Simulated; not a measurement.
The system is SiOs.

```
Os Si
1.0
     2.93779    0.00000    0.00000
     0.00000    2.93779    0.00000
     0.00000    0.00000    2.93779
Os Si
1 1
Direct
  0.00000 0.00000 0.00000
  0.50000 0.50000 0.50000
```

The cell comes from a database or a generator and needn't be the stable form of this composition.

```yaml
Program: an electronic-structure code
Task: relaxation of cell and atoms
Functional: revPBE
Potentials_or_basis: all-electron LAPW, scalar-relativistic
Basis_error_allowed: 0.001 eV/atom
k_mesh: 9 × 9 × 9
Occupations: fermi-dirac, width 0.05 eV
Spin: no spin polarisation
```

At the start: volume 12.68 Å³/atom.

Where does the relaxation end?

Over 5 steps the energy falls by 10.2 meV/atom and the volume is 13.06 Å³/atom (+3.0 %); space group Pm-3m (No. 221, to 0.05 Å).

The path:
| step | energy change (eV) | largest force (eV/Å) | volume (Å³) |
| --- | --- | --- | --- |
| 1 | 0.0000 | 0.0000 | 25.35 |
| 2 | -0.0172 | 0.0000 | 26.43 |
| 3 | -0.0204 | 0.0000 | 26.13 |
| 4 | -0.0205 | 0.0000 | 26.11 |
| 5 | -0.0205 | 0.0000 | 26.11 |

Final structure:
```xyz
2
Lattice="2.9667 0.0000 0.0000 0.0000 2.9667 0.0000 0.0000 0.0000 2.9667" Properties=species:S:1:pos:R:3 pbc="T T T"
Os    0.0000    0.0000    0.0000
Si    1.4834    1.4834    1.4834
```

The revPBE cell relaxation behind this (2 atoms in its input) took 10 s (wall time) on one thread of AMD EPYC 9B45 (Zen 5), with a peak memory of 0.36 GiB. Launch command: `dft run input.yaml --threads 1 --pin off --max-ram 3072MiB --backend cpu --events-out ev --progress --plain --runs-dir out`. The host was shared, and the program was a development build.
